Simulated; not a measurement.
# W$_{3}$N$_{4}$: do energies and stresses tell the same story?

Computed with DFT PBEsol, scalar-relativistic, plane waves, PAW.

Settings: cutoff 420 eV, Γ-centred mesh 8×8×8 on the computed 7-atom cell, Gaussian smearing of 0.10 eV; no spin polarisation.

Relaxed cell: Pm-3m, a = 4.180 Å, b = 4.180 Å, c = 4.180 Å, α = 90.00°, β = 90.00°, γ = 90.00°, 7 atoms in the primitive cell. Whether it is the stable form of this composition wasn't checked.

Energies at zero smearing and pressures from the stress tensor, at volumes with shape and atoms relaxed:
```csv
V (Å³/atom),E − E(first) (meV/atom),P (GPa)
9.181,0.00,63.27
9.494,-103.63,43.37
9.807,-171.45,26.49
10.120,-208.79,12.16
10.433,-220.30,0.00
10.746,-209.90,-10.33
11.058,-180.93,-19.08
11.476,-118.17,-28.71
```

Question: Check P = −dE/dV between neighbouring volumes, and get the bulk modulus from the pressures alone.

Answer: With 1 eV/Å³ = 160.2 GPa:
```
middle V (Å³/atom)  −ΔE/ΔV (GPa) mean P (GPa)
             9.337        53.050        53.322
             9.650        34.718        34.931
             9.963        19.117        19.326
            10.276         5.890         6.079
            10.589        -5.324        -5.165
            10.902       -14.831       -14.703
            11.267       -24.094       -23.897
```

The two differ by 0.27 GPa at most. The mean of two end pressures misses the average over a step by about ΔV² P″/12, up to 0.27 GPa here; with that taken off 0.02 GPa remains. Around V = 10.433 Å³/atom, the two neighbours give B = −V ΔP/ΔV = 10.433 × 22.49 / 0.626 = 374.8 GPa, against B0 = 372.8 GPa from the Birch–Murnaghan fit of the energies.

Spin–orbit coupling is left out, which can shift energies with elements as heavy as these.

Wall-clock times with 7 atoms in the input, where recorded: PBEsol single point (8 runs), 1.1 to 33 s each on 2 threads of AMD EPYC 9R45 (Zen 5); PBEsol cell relaxation, 14 s on 2 threads of Arm Neoverse V1. Launch command of the longest: `dft run input.yaml --threads 2 --pin off --max-ram 5120MiB --backend cpu --events-out ev --progress --plain --runs-dir out`. Each time covers all that its run computed. The hosts were shared, so the times are rough. The program was a development build.
